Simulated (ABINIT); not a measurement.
# Hf in ABINIT: the effect of target pressure

The system is Hf.

```xyz
2
Lattice="3.1967 0.0000 0.0000 -1.5983 2.7684 0.0000 0.0000 0.0000 5.0578" Properties=species:S:1:pos:R:3 pbc="T T T"
Hf    1.5984    0.9228    3.7934
Hf    0.0000    1.8456    1.2645
```

Alike in all runs:

* Program: ABINIT 10.8.3 (patched build)
* Task: relaxation of cell and atoms
* Functional: PBE
* Potentials or basis: JTH PAW PBE v2.0
* Cutoff: 517 eV
* k mesh: 10 × 10 × 5
* Occupations: fermi-dirac, width 0.05 eV
* Spin: no spin polarisation

Each run relaxes the cell or the atoms first.

**Question.** One run gave: relaxed volume 19.46 Å³/atom. Which target pressure did it use?
A. 20 GPa
B. 5 GPa
C. 0 GPa
D. 10 GPa
E. 30 GPa

**Answer.** A.

```tsv
target pressure	relaxed volume (Å³/atom)
0 GPa	22.51
5 GPa	21.54
10 GPa	20.76
20 GPa	19.46
30 GPa	18.45
```

Caveats: the volume moved by over 15 % (some runs).

Time and hardware: 5 timed runs behind this (PBE cell relaxation; inputs of 2 atoms) took 69 s to 2.5 min of wall time each (median 92 s), on one thread of Arm Neoverse V2. Launch command: `abinit run.abi > log 2>&1`. The hosts were shared with other jobs, which can slow a run.
